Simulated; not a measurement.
## Straining ZrSi

Method: DFT PBE, scalar-relativistic, plane waves, PAW. (420 eV cutoff, 10×4×10 k-mesh, Gaussian smearing of 0.10 eV, no spin polarisation)

Starting point, cell and atoms relaxed:

```xyz
8
Lattice="3.7715 0.0000 0.0000 0.0000 9.9615 0.0000 0.0000 0.0000 3.7701" Properties=species:S:1:pos:R:3 pbc="T T T"
Zr    1.8858    1.4457    0.9425
Zr    0.0000    3.5350    2.8276
Zr    0.0000    6.4265    0.9425
Zr    1.8858    8.5157    2.8276
Si    1.8858    4.1978    0.9425
Si    0.0000    0.7829    2.8276
Si    0.0000    9.1786    0.9425
Si    1.8858    5.7636    2.8276
```

Deformation: c alone is stretched, the rest of the cell is held and the atoms relax, all within the symmetry that the strain leaves. Energies are extrapolated to zero smearing. Stress is positive in compression, on the Cartesian axes of the cell above.

Strains computed: -4.5, -3.0, -1.5, +1.5, +3.0, +4.5 %.

Question: At which strain does the energy stand 30.1 meV/atom over the relaxed crystal with σxx = 6.39, σyy = 3.12, σzz = 13.04 GPa?

Answer: -4.5 %.

Wall time of the runs with 8 atoms in the input, where recorded: PBE single point, 28 s; PBE relaxation (6 runs), 91 to 96 s each. They ran on one thread of Arm Neoverse V2. This isn't a like-for-like benchmark. The hosts were shared with other jobs. The program was a development build.
